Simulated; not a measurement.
A crystal relaxed with r2SCAN has space group R3m:H (No. 160) and a = 6.239 Å, c = 7.950 Å.

| atom | site | x | y | z |
| --- | --- | --- | --- | --- |
| K | 3a | 0.3333 | 0.6667 | 0.6690 |
| I | 3a | 0.3333 | 0.6667 | 0.1733 |
| Xx | 9b | 0.4817 | 0.5183 | 0.0653 |

With r2SCAN the gap is 2.93 eV and direct, at T. HSE06 gives a direct gap of 3.64 eV at T. Meshes: r2SCAN 6×6×6, HSE06 4×4×4. r2SCAN's ε∞ is 3.6 along x and y, 3.1 along z.

Question: Which element is Xx?
A. Te
B. O
C. Se
D. S

Answer: B. Xx is O: KO3I (started from an entry of an open crystallographic database). K is surrounded by 9 O at 2.94–3.17 Å; I is surrounded by 3 O at 1.82 Å; O is surrounded by 1 I at 1.82 Å and 3 K at 2.94–3.17 Å.

The values are computed, spin-unpolarised, and not measurements.

Spin-orbit coupling is left out, which matters wherever the heavy atoms make up the band edges.

The meshes of the hybrids are coarse, so their gaps aren't converged to the digits shown.

Time and hardware: 8 timed runs behind this (inputs of 5 atoms) took 3.5 s to 2.1 min of wall time each (median 29 s), on 2 threads of AMD EPYC 7R13 (Zen 3), plus one NVIDIA H100 GPU for 2 of the runs. The hosts were shared with other jobs. The program was a development build.
